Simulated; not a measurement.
Debugging a frozen displacement of one atom of AlN, space group P6_3mc (the Python package of the program (0.2.0)).

Script `push.py`:
```python
'''Energy and force of AlN as one atom is pushed off its site.'''

from dataclasses import dataclass

import dft as az
import numpy as np


@dataclass(frozen=True)
class RunConfig:
    functional: str = 'PBE'
    ecut: int = 120
    kgrid: tuple[int, ...] = (12, 12, 4)
    filling: str = 'fixed'
    max_scf: int = 70


settings = RunConfig()

vectors = np.array([
    [3.113, 0.0, 0.0],
    [-1.5565, 2.695937, 0.0],
    [0.0, 0.0, 4.981],
])
aln = (
    az.Lattice.of(vectors)
    .atom('Al', (1 / 3, 2 / 3, 0.0))
    .atom('Al', (2 / 3, 1 / 3, 0.5))
    .atom('N', (1 / 3, 2 / 3, 0.38))
    .atom('N', (2 / 3, 1 / 3, 0.88))
)

inverse = np.linalg.inv(np.array(aln.lattice.vectors))
home = np.array(aln.sites[3].position)
values = np.linspace(-0.2, 0.2, 5)
energies, pulls = [], []
for shift in values:
    moved = aln.move(3, to=home + shift * inverse[2])
    model = (
        moved.calculation()
        .functional(settings.functional)
        .basis(settings.ecut)
        .kpoints(*settings.kgrid)  # sampling of the Brillouin zone
        .occupations(settings.filling)
        .scf(max_iterations=settings.max_scf)
        .forces()
    )
    summary = model.run().report
    energies.append(summary['free_energy_ev'])
    pulls.append(summary['forces_ev_ang'][3][2])

# the force is minus the slope of the free energy
print('shift (A)   dE (eV)   force along z (eV/A)')
for shift, e, f in zip(values, energies, pulls):
    print(f'{shift:8.3f} {e - energies[2]:10.5f} {f:12.4f}')
print(f'stiffness from energies {2 * np.polyfit(values, energies, 2)[0]:.3f}, from forces {-np.polyfit(values, pulls, 1)[0]:.3f} eV/A^2')
```

```console
$ python push.py
DeckWarning: basis.ecutwfc = 120 eV is below the records' recommended 420 eV, and the density's cutoff is lower with it unless basis.ecutrho_ratio is high enough to keep the records' density cutoff: compare with a run at a higher cutoff
shift (A)   dE (eV)   force along z (eV/A)
  -0.200    0.52651       6.1851
  -0.100    0.11648       2.3547
   0.000    0.00000       0.2004
   0.100    0.04011      -0.8630
   0.200    0.15241      -1.3195
stiffness from energies 17.161, from forces 18.227 eV/A^2
```
(Warnings from the package without file and line.)

The script ran to its end, but the result can't be trusted. Why?

The fault: the plane-wave cutoff is far below what the potentials need. Mended:

```diff
--- before
+++ after
@@ -11,3 +11,3 @@
     functional: str = 'PBE'
-    ecut: int = 120
+    ecut: int = 450
     kgrid: tuple[int, ...] = (12, 12, 4)
```

After the fix:

Output of `python push.py`:
```text
shift (A)   dE (eV)   force along z (eV/A)
  -0.200    0.54698       6.0317
  -0.100    0.12754       2.5636
   0.000    0.00000       0.1292
   0.100    0.07781      -1.5849
   0.200    0.29986      -2.7834
stiffness from energies 21.262, from forces 21.779 eV/A^2
```

Notes:
- Of the deposited cell: the entry's cell lengths or inner coordinates differ somewhat from later room-temperature determinations.
- The starting cell is as deposited in a crystallographic database; the results hold for this polymorph, which needn't be the stable one.
- All periodic images of the atom move with it, so the curvature is one diagonal element of the zone-centre force constants and no normal mode; a positive value doesn't exclude soft modes in which several atoms move.
- Run time: 12 s on 1 thread of Arm Neoverse V2 (shared host), peak memory 0.39 GiB.
